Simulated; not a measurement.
SiO2, 9 atoms in the cell. The structure is hexagonal, space group P6_422 (No. 181). The conventional cell has a = 5.061 Å, b = 5.061 Å, c = 5.541 Å, α = 90.00°, β = 90.00°, γ = 120.00°. Si (site symmetry 222) is surrounded by 4 O at 1.61 Å. O (site symmetry 2) has 2 Si at 1.61 Å as nearest neighbours. The cell comes from a database or a generator and needn't be the stable form of this composition.

```yaml
Program: an electronic-structure code
Task: single point
Functional: HSE06
Potentials_or_basis: built-in PAW
Cutoff: "420 eV (not typed: the program's choice for these potentials)"
k_mesh: 4 × 4 × 4
Occupations: fermi-dirac, width 0.05 eV
Spin: no spin polarisation
```

Hardware: 1 × NVIDIA H100 80GB HBM3 with 2 threads of AMD EPYC 7R13 Processor (Zen 3) (shared host).

Estimate the wall time of this run.

Wall time 16 s on 1 × NVIDIA H100 80GB HBM3 with 2 threads of AMD EPYC 7R13 Processor (Zen 3) (shared host), peak memory 2.2 GiB. Counts: scf iterations 12, plane waves 2449, k points 12, bands 33.
